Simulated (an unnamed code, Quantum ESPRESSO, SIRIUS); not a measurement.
## NiS: programs and potentials compared

```
Ni S
1.0
     3.42500    0.00000    0.00000
    -1.71250    2.96614    0.00000
     0.00000    0.00000    5.34000
Ni S
2 2
Direct
  0.00000 0.00000 0.50000
  0.00000 0.00000 0.00000
  0.66667 0.33333 0.75000
  0.33333 0.66667 0.25000
```

Alike in all runs: task band structure; functional LDA; k mesh 9 × 9 × 5; occupations fermi-dirac, width 0.05 eV; collinear spin, ferromagnetic start; no spin-orbit coupling. LDA stands for any of its common fits. Pressure is positive in compression and, in plane waves, holds the error of the finite cutoff.

```csv
program and potentials,plane-wave cutoff (eV),notes,pressure (GPa),net moment per atom (μB)
"Quantum ESPRESSO, GBRV 1.5 LDA",612,-,-12.34,0.00
"SIRIUS, all-electron FP-LAPW, apw+lo standard",-,-,-,0.00
"Quantum ESPRESSO, PseudoDojo 0.4.1 SR LDA standard",1333,-,-12.63,0.00
"unnamed code, all-electron LAPW, scalar-relativistic",-,-,-12.51,0.00
```

The pressure spans -12.63 (Quantum ESPRESSO, PseudoDojo 0.4.1 SR LDA standard) to -12.34 GPa (Quantum ESPRESSO, GBRV 1.5 LDA), with all-electron results at -12.51. All agree on the net moment per atom. The cell lies far from this level's equilibrium. The state is the one that the start led to, which needn't be the lowest.

Differences between rows come from potentials, basis sets and numerical settings, since the functional is the same but for its coding. Runs on potential files found faulty are left out.

Wall time with 4 atoms in the input: LDA band structure in the unnamed code, 13 s on 4 threads. The hosts were shared with other jobs. The unnamed code was a development build. The version of Quantum ESPRESSO was 7.5.
